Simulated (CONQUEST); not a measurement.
# RbBr under changes of volume

One of the cells (40.248 Å³/atom); the others are scaled copies at fixed shape and fractional positions:

```xyz
4
Lattice="4.8465 0.0000 0.0000 0.0000 4.8465 0.0000 0.0000 0.0000 6.8540" Properties=species:S:1:pos:R:3 pbc="T T T"
Rb    0.0000    0.0000    0.0000
Rb    2.4233    2.4233    3.4270
Br    0.0000    0.0000    3.4270
Br    2.4233    2.4233    0.0000
```

```yaml
Program: CONQUEST 1.3
Functional: LDA
Potentials_or_basis: PseudoDojo NC LDA, DZP, grid of 48 × 48 × 64 points
k_mesh: 6 × 6 × 4
Occupations: fermi-dirac, width 0.05 eV
Spin: no spin polarisation
```

| volume (Å³/atom) | energy over the lowest point (meV/atom) | pressure (GPa) | gap on the mesh (eV) |
| --- | --- | --- | --- |
| 37.833 | 0.00 | -0.4 | 4.21 |
| 38.638 | 2.84 | -0.8 | 4.15 |
| 39.443 | 7.39 | -1.1 | 4.09 |
| 40.248 | 13.35 | -1.3 | 4.03 |
| 41.053 | 20.64 | -1.6 | 3.98 |
| 41.858 | 28.96 | -1.8 | 3.93 |
| 42.663 | ? | ? | ? |

Q: What does the run at 42.663 Å³/atom give?

A: Energy over the lowest point 38.39 meV/atom; pressure -2.0 GPa; gap on the mesh 3.88 eV.

Worked out: A Birch-Murnaghan fit of order 3 (a polynomial in V^(-2/3)) to the other rows has its minimum at 37.09 Å³/atom, just outside them, with B0 = V·E''(V) = 20 GPa and B' = 5.6. It gives 38.23 meV/atom at 42.663 Å³/atom, against the run's 38.39, and -dE/dV = -1.9 GPa, against -2.0. A straight line through the other rows of the gap, of slope -2.79 eV per unit of ln V, extrapolates to 3.87 eV, against the run's 3.88.

Energies are extrapolated to zero smearing.

Caveats: the basis of atomic orbitals isn't converged, which shifts pressures, moduli and gaps; the run breaks the cell's symmetry a little (some runs).

A mesh can miss the band edges. Spin-orbit coupling on Br, Rb is left out.

Timing: 7 timed runs behind this (LDA equation of state) took 79 to 96 s of wall time each (median 91 s), on one thread of Intel Xeon Platinum 8259CL (Skylake/Cascade Lake). Launch command: `OMP_NUM_THREADS=1 Conquest`. The hosts were shared, so the times are rough.
